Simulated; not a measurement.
Structures of HgI2: which is lowest?

Plane-wave DFT with scalar-relativistic PAW potentials, cutoff 420 eV, Γ-centred meshes chosen by cell and gap, Gaussian smearing with energies taken to zero width. Every cell was relaxed (cell and atoms) in a run of its own, within the symmetry of its start. Functional: PBE+D3(BJ).

Relaxed structures (starts from databases or built by putting these elements on another compound's sites):
A. P4_2/nmc, 6 atoms in the computed cell, a = 4.410 Å, c = 12.375 Å; sites (symmetry × multiplicity) Hg -4m2 × 2, I 2mm. × 4; start: database
B. Cmc2_1, 6 atoms in the computed cell, a = 4.564 Å, b = 7.489 Å, c = 13.573 Å; sites (symmetry × multiplicity) Hg m.. × 4, I m.. × 4 + m.. × 4; start: database

Question: Rank them by energy. Could pressure change the order?

Answer:
```csv
structure,group,E − E(lowest) (meV/atom),V (Å³/atom),gap on mesh (eV)
A,P4_2/nmc,0.0,40.11,1.08
B,Cmc2_1,8.9,38.66,1.70
```

A is lowest, 9 meV/atom under B. B is denser by 1.45 Å³/atom, so pressure favours it: ΔE/ΔV, with ΔE in eV and 1 eV/Å³ = 160.2 GPa, gives about 1.0 GPa for equal enthalpy if both cells were rigid, a rough figure since the two compress differently. Other structures may lie lower than all of these, and vibrations aren't counted.

Spin-orbit coupling is left out, which matters for the bands of heavy elements.

Of two timed runs behind this (PBE+D3(BJ) cell relaxation; inputs of 6 atoms), the shorter took 2.3 min of wall time and the longer 2.6 min, on 1 to 2 threads of Intel Xeon Platinum 8375C (Ice Lake) or Intel Xeon Platinum 8488C (Sapphire Rapids). The hosts were shared, so the times are rough. The program was a development build.
